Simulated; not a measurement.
Mo2N:

```
Mo N
1.0
    -2.10000    2.10000    4.00000
     2.10000   -2.10000    4.00000
     2.10000    2.10000   -4.00000
Mo N
4 2
Cartesian
  0.0000 0.0000 5.9360
  2.1000 0.0000 3.9360
  2.1000 0.0000 0.0640
  0.0000 0.0000 2.0640
  0.0000 2.1000 2.0000
  0.0000 0.0000 0.0000
```

Base run:

| Item | Value |
| --- | --- |
| Program | unnamed code |
| Functional | r2SCAN |
| Potentials or basis | built-in PAW |
| Cutoff | 500 eV |
| Density cutoff | 2000 eV |
| k mesh | 9 × 9 × 9 |
| Occupations | fermi-dirac, width 0.05 eV |
| Spin | no spin polarisation |
| Hubbard terms | Mo d U = 5 eV |

Its results: band gap on the k mesh none (metal or under the smearing width); pressure 10.0 GPa; largest force 1.086 eV/Å.

Question: The run is repeated on the same cell with these changes: hubbard terms from Mo d U = 5 eV to Mo d U = 4 eV. What comes out?

Answer: Band gap on the k mesh none (metal or under the smearing width); pressure 8.9 GPa; largest force 0.917 eV/Å.

Caveats: U without spin polarisation on a metal has little footing; the PAW data sets come from PBE, with cores solved anew for the run's functional, which leaves a small shift of forces and pressure; forces of over 1 eV/Å show positions far from the minimum, so gaps and moduli don't describe the material at rest (some runs).

Not every run made on this cell is shown here.

Cost: of two timed runs behind this (inputs of 6 atoms), the shorter needed 57 s of wall time and the longer 58 s, on 2 threads of Arm Neoverse V1. Launch command: `dft run input.yaml --threads 2 --pin off --max-ram 5632MiB --backend cpu --events-out ev --progress --plain --runs-dir out`. The hosts were shared with other jobs. The program was a development build.
